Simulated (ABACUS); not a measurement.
# Mg2Ge (Fm-3m) in ABACUS: equation of state, part 2 of 2

ABACUS 3.10.1.

### 4 Equation of state, PBE, 21.19 Å³/atom (volume scaled by 0.98)

INPUT reads:

```
INPUT_PARAMETERS
suffix              Mg2Ge
calculation         scf
basis_type          pw
pseudo_dir          ./
symmetry            1
dft_functional      pbe
ecutwfc             84
pseudo_rcut         10
nspin               1
nbands              21
ks_solver           dav
smearing_method     fd
smearing_sigma      0.00367493
scf_thr             1e-08
scf_nmax            100
mixing_type         broyden
mixing_beta         0.7
cal_force           1
cal_stress          1
kpar                4
```

STRU reads:

```
ATOMIC_SPECIES
Ge 72.6300 Ge.upf
Mg 24.3050 Mg.upf

LATTICE_CONSTANT
1.8897261246

LATTICE_VECTORS
0.0000000000 3.1675966705 3.1675966705
3.1675966705 0.0000000000 3.1675966705
3.1675966705 3.1675966705 0.0000000000

ATOMIC_POSITIONS
Direct

Ge
0.0
1
0.0000000000 0.0000000000 0.0000000000 1 1 1

Mg
0.0
2
0.7500000000 0.7500000000 0.7500000000 1 1 1
0.2500000000 0.2500000000 0.2500000000 1 1 1
```

KPT reads:

```
K_POINTS
0
Gamma
7 7 7 0 0 0
```

Potentials or basis: PseudoDojo NC SR 0.4.1 PBE standard, plane waves.

Run with:

```bash
OMP_NUM_THREADS=1 mpirun -np 4 abacus > log
```

running log:

```text
ABACUS v3.10.1

               Atomic-orbital Based Ab-initio Computation at UStc

 ------------------------------------------------------------------------------------

 READING GENERAL INFORMATION
                           global_out_dir = OUT.Mg2Ge/
                           global_in_card = INPUT
                               pseudo_dir = ./
                              orbital_dir =
                                    DSIZE = 4
                                    GSIZE = 1
[... 5 lines left out ...]

 READING ATOM TYPE 1
                               atom label = Ge
                      L=0, number of zeta = 1
                      L=1, number of zeta = 1
                      L=2, number of zeta = 1
             number of atom for this type = 1

 READING ATOM TYPE 2
                               atom label = Mg
                      L=0, number of zeta = 1
                      L=1, number of zeta = 1
                      L=2, number of zeta = 1
             number of atom for this type = 2

                        TOTAL ATOM NUMBER = 3
DIRECT COORDINATES
    atom                   x                   y                   z     mag                  vx                  vy                  vz
taud_Ge1            0.0000000000        0.0000000000        0.0000000000  0.0000        0.0000000000        0.0000000000        0.0000000000
taud_Mg1            0.7500000000        0.7500000000        0.7500000000  0.0000        0.0000000000        0.0000000000        0.0000000000
taud_Mg2            0.2500000000        0.2500000000        0.2500000000  0.0000        0.0000000000        0.0000000000        0.0000000000

                          Volume (Bohr^3) = 428.959
                             Volume (A^3) = 63.5652

 Lattice vectors: (Cartesian coordinate: in unit of a_0)
                   +0             +3.1676             +3.1676
              +3.1676                  +0             +3.1676
              +3.1676             +3.1676                  +0
 Reciprocal vectors: (Cartesian coordinate: in unit of 2 pi/a_0)
            -0.157848           +0.157848           +0.157848
            +0.157848           -0.157848           +0.157848
            +0.157848           +0.157848           -0.157848
 The esolver type has been set to : ksdft_pw

                PAO radial cut off (Bohr) = 10

 Read in pseudopotential file is Ge.upf
                     pseudopotential type = NC
          exchange-correlation functional = PBE
                 nonlocal core correction = 1
                        valence electrons = 14
                                     lmax = 2
                           number of zeta = 3
[... 7 lines left out ...]
                PAO radial cut off (Bohr) = 10

 Read in pseudopotential file is Mg.upf
                     pseudopotential type = NC
          exchange-correlation functional = PBE
                 nonlocal core correction = 0
                        valence electrons = 10
                                     lmax = 1
                           number of zeta = 3
                     number of projectors = 4
                           L of projector = 0
                           L of projector = 0
                           L of projector = 1
                           L of projector = 1
     initial pseudo atomic orbital number = 19

 SETUP THE ELECTRONS NUMBER
            electron number of element Ge = 14
      total electron number of element Ge = 14
            electron number of element Mg = 10
      total electron number of element Mg = 20
            AUTOSET number of electrons:  = 34
                           occupied bands = 17
                                   NBANDS = 21
                                   NLOCAL = 27

%%%%%%%%%%%%%%%%%%%%%%%%%%%%%%%%%%%%%%%%%%%%%%%%%%%%%%%%%%%%%%%%%%%%%%%%%%%%%%%%%%%%%%%%%%%%%%%%%%%%%%%%%%
 Warning: the number of valence electrons in pseudopotential > 4 for Ge: [Ar] 3d10 4s2 4p2
 Warning: the number of valence electrons in pseudopotential > 2 for Mg: [Ne] 3s2
 Pseudopotentials with additional electrons can yield (more) accurate outcomes, but may be less efficient.
 If you're confident that your chosen pseudopotential is appropriate, you can safely ignore this warning.
%%%%%%%%%%%%%%%%%%%%%%%%%%%%%%%%%%%%%%%%%%%%%%%%%%%%%%%%%%%%%%%%%%%%%%%%%%%%%%%%%%%%%%%%%%%%%%%%%%%%%%%%%%

 SETUP THE PLANE WAVE BASIS
 energy cutoff for charge/potential (unit:Ry) = 336
            fft grid for charge/potential = [ 50, 50, 50 ]
[... 106 lines left out ...]
     energy cutoff for wavefunc (unit:Ry) = 84
              fft grid for wave functions = [ 50, 50, 50 ]
                    number of plane waves = 6303
                         number of sticks = 451

 PARALLEL PW FOR WAVE FUNCTIONS
     PROC   COLUMNS(POT)             PW
        1            451           6303
 --------------- sum -------------------
        1            451           6303

 SETUP NONLOCAL PSEUDOPOTENTIALS IN PLANE WAVE BASIS
 Ge non-local projectors:
 projector 1 L=0
 projector 2 L=0
 projector 3 L=1
 projector 4 L=1
 projector 5 L=2
 projector 6 L=2
 Mg non-local projectors:
 projector 1 L=0
 projector 2 L=0
 projector 3 L=1
 projector 4 L=1
      TOTAL NUMBER OF NONLOCAL PROJECTORS = 34

 Init Non-Local PseudoPotential table :
 Init Non-Local-Pseudopotential done.

                                     npwx = 5606

 Make real space PAO into reciprocal space.
       max mesh points in Pseudopotential = 1001
     dq(describe PAO in reciprocal space) = 0.01
                                    max q = 1104

 number of pseudo atomic orbitals for Ge is 3
WARNING: norm of atomic wavefunction # 3 of atomic type Ge is 0.999795, renormalized

 number of pseudo atomic orbitals for Mg is 3
WARNING: norm of atomic wavefunction # 3 of atomic type Mg is 0.9998, renormalized

 -------------------------------------------
 SELF-CONSISTENT
 -------------------------------------------
                                 init_chg = atomic

 PW ALGORITHM --------------- ION=   1  ELEC=   1--------------------------------

 Notice: Threshold on eigenvalues was too large.
 hsover_error=0.34 > DRHO=0.113384
 Origin diag ethr = 0.01
 New diag ethr = 0.000333483

 Density error is 0.114880554157
                          Error Threshold = 0.000333483198165
----------------------------------------------------------
     Energy           Rydberg                 eV
----------------------------------------------------------
 E_KohnSham     -416.2664707690      -5663.5958888091
 E_Harris       -415.5888879858      -5654.3769020907
 E_Fermi        0.5310296813         7.2250294733
----------------------------------------------------------
[... 63 lines left out ...]
 Density error is 6.50648209001e-09
                          Error Threshold = 4.44590449439e-10
----------------------------------------------------------
     Energy           Rydberg                 eV
----------------------------------------------------------
 E_KohnSham     -416.2854264631      -5663.8537942583
 E_KS(sigma->0) -416.2853964057      -5663.8533853061
 E_Harris       -416.2844707129      -5663.8407906099
 E_band         -61.3714021367       -835.0007633081
 E_one_elec     -275.9840157328      -3754.9551708871
 E_Hartree      142.5148690092       1939.0142682483
 E_xc           -75.4422095194       -1026.4439191736
 E_Ewald        -207.3740101053      -2821.4681545415
 E_entropy(-TS) -0.0000601148        -0.0008179044
 E_descf        0.0000000000         0.0000000000
 E_exx          0.0000000000         0.0000000000
 E_Fermi        0.5554202739         7.5568805095
----------------------------------------------------------

 charge density convergence is achieved
 final etot is -5663.8537943 eV
 EFERMI = 7.5568805095 eV

 STATE ENERGY(eV) AND OCCUPATIONS    NSPIN == 1
 1/5 kpoint (Cartesian) = 0.0000 0.0000 0.0000 (5601 pws)
       1       -68.6561     0.00583090
       2       -68.6529     0.00583090
       3       -35.4365     0.00583090
       4       -35.4365     0.00583090
       5       -35.4365     0.00583090
       6       -35.4216     0.00583090
[... 105 lines left out ...]
      20        11.2996    1.08313e-34
      21        11.2996    1.08313e-34

------------------------------------------------------------------------------------------
 TOTAL-FORCE (eV/Angstrom)
------------------------------------------------------------------------------------------
                       Ge1         0.0000000000         0.0000000000         0.0000000000
                       Mg1         0.0000000000         0.0000000000         0.0000000000
                       Mg2         0.0000000000         0.0000000000         0.0000000000
------------------------------------------------------------------------------------------

----------------------------------------------------------------
 TOTAL-STRESS (KBAR)
----------------------------------------------------------------
        22.8362688394        -0.0000000000         0.0000000000
         0.0000000000        22.8362688394        -0.0000000000
         0.0000000000        -0.0000000000        22.8362688394
----------------------------------------------------------------
 TOTAL-PRESSURE: 22.836269 KBAR

 --------------------------------------------
 !FINAL_ETOT_IS -5663.8537942582852338 eV
 --------------------------------------------
```

Results:

| Property | Result |
| --- | --- |
| Free energy | -5663.8538 eV |
| Pressure | 2.3 GPa |
| Band gap on the k mesh | 0.26 eV, indirect (least direct gap 1.16 eV) |

Caveat: an odd mesh through Γ misses points on the zone boundary, where band edges often lie.

### 5 Equation of state, PBE, 21.62 Å³/atom

INPUT is that of step 4.

Edit STRU of step 4 so:

```diff
@@ -8,5 +8,5 @@
 LATTICE_VECTORS
-0.0000000000 3.1675966705 3.1675966705
-3.1675966705 0.0000000000 3.1675966705
-3.1675966705 3.1675966705 0.0000000000
+0.0000000000 3.1890000000 3.1890000000
+3.1890000000 0.0000000000 3.1890000000
+3.1890000000 3.1890000000 0.0000000000
```

KPT is that of step 4.

Run with:

```bash
OMP_NUM_THREADS=1 mpirun -np 4 abacus > log
```

The run converged. Its results:

| Item | Value |
| --- | --- |
| Free energy | -5663.8676 eV |
| Pressure | 1.1 GPa |
| Band gap on the k mesh | 0.27 eV, indirect (least direct gap 1.04 eV) |

Caveat: an odd mesh through Γ misses points on the zone boundary, where band edges often lie.

### 6 Equation of state, PBE, 22.05 Å³/atom (volume scaled by 1.02)

INPUT is that of step 5.

Edit STRU of step 5 so:

```diff
@@ -8,5 +8,5 @@
 LATTICE_VECTORS
-0.0000000000 3.1890000000 3.1890000000
-3.1890000000 0.0000000000 3.1890000000
-3.1890000000 3.1890000000 0.0000000000
+0.0000000000 3.2101198208 3.2101198208
+3.2101198208 0.0000000000 3.2101198208
+3.2101198208 3.2101198208 0.0000000000
```

KPT is that of step 5.

Potentials or basis: PseudoDojo NC SR 0.4.1 PBE standard, plane waves.

Run with:

```bash
OMP_NUM_THREADS=1 mpirun -np 4 abacus > log
```

The run converged. Its results:

| Property | Result |
| --- | --- |
| Free energy | -5663.8726 eV |
| Pressure | 0.1 GPa |
| Band gap on the k mesh | 0.29 eV, indirect (least direct gap 0.93 eV) |

Caveat: an odd mesh through Γ misses points on the zone boundary, where band edges often lie.

### 7 Equation of state, PBE, 22.49 Å³/atom (volume scaled by 1.04)

INPUT is that of step 6.

Edit STRU of step 6 so:

```diff
@@ -8,5 +8,5 @@
 LATTICE_VECTORS
-0.0000000000 3.2101198208 3.2101198208
-3.2101198208 0.0000000000 3.2101198208
-3.2101198208 3.2101198208 0.0000000000
+0.0000000000 3.2309653388 3.2309653388
+3.2309653388 0.0000000000 3.2309653388
+3.2309653388 3.2309653388 0.0000000000
```

KPT is that of step 6.

Run with:

```bash
OMP_NUM_THREADS=1 mpirun -np 4 abacus > log
```

The run converged. Its results:

* Free energy: -5663.8695 eV
* Pressure: -0.8 GPa
* Band gap on the k mesh: 0.30 eV, indirect (least direct gap 0.83 eV)

Caveat: an odd mesh through Γ misses points on the zone boundary, where band edges often lie.

### 8 Equation of state, PBE, 22.92 Å³/atom (volume scaled by 1.06)

INPUT is that of step 7.

Edit STRU of step 7 so:

```diff
@@ -8,5 +8,5 @@
 LATTICE_VECTORS
-0.0000000000 3.2309653388 3.2309653388
-3.2309653388 0.0000000000 3.2309653388
-3.2309653388 3.2309653388 0.0000000000
+0.0000000000 3.2515452907 3.2515452907
+3.2515452907 0.0000000000 3.2515452907
+3.2515452907 3.2515452907 0.0000000000
```

KPT is that of step 7.

Run with:

```bash
OMP_NUM_THREADS=1 mpirun -np 4 abacus > log
```

The run converged. Its results:

```yaml
Free_energy: -5663.8593 eV
Pressure: -1.7 GPa
Band_gap_on_the_k_mesh: 0.32 eV, indirect (least direct gap 0.72 eV)
```

Caveat: an odd mesh through Γ misses points on the zone boundary, where band edges often lie.

### 9 Equation of state, PBE

Potentials or basis: PseudoDojo NC SR 0.4.1 PBE standard, plane waves.

No new run: the results of the series are fitted here.

What came out:

- Equilibrium volume: 22.10 Å³/atom
- Bulk modulus: 50 GPa
- Pressure derivative of the bulk modulus: 4.1

Energy against volume, from the lowest point:
```tsv
volume (Å³/atom)	energy (meV/atom)
20.324	25.55
20.756	14.11
21.188	6.26
21.621	1.66
22.053	0.00
22.486	1.01
22.918	4.42
```

PBE usually gives volumes a little too large and moduli too small. Zero-point motion and thermal expansion aren't in these numbers.
